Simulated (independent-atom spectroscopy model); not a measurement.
Simulated ion backscattering from a thin film (Rutherford cross sections with L'Ecuyer screening, mean atomic weights, no energy loss or resonances); ideal resolution, and atoms about as light as the ion give no peak. Conditions: 0.3 MeV ¹H ions, scattering angle 160°.

Q: Which composition gives this spectrum?

```csv
energy (keV),relative intensity
234.9,4.3
283.6,32.4
291.3,100.0
```

In this model the signal per atom, relative to the largest, is 0.0217 for the peak at 234.9, 0.324 for the peak at 283.6, 1.00 for the peak at 291.3.

A. Cs₂Ga₂O
B. Cs₃GaO₃
C. Cs₂Ga₃O₂
D. CsGaO₂

A: D. Assignments: 234.9 O, 283.6 Ga, 291.3 Cs. Intensity over signal per atom gives O 4.3/0.0217 ≈ 200, Ga 32.4/0.324 ≈ 100, Cs 100.0/1.00 ≈ 100, in the ratio 2 : 1 : 1.
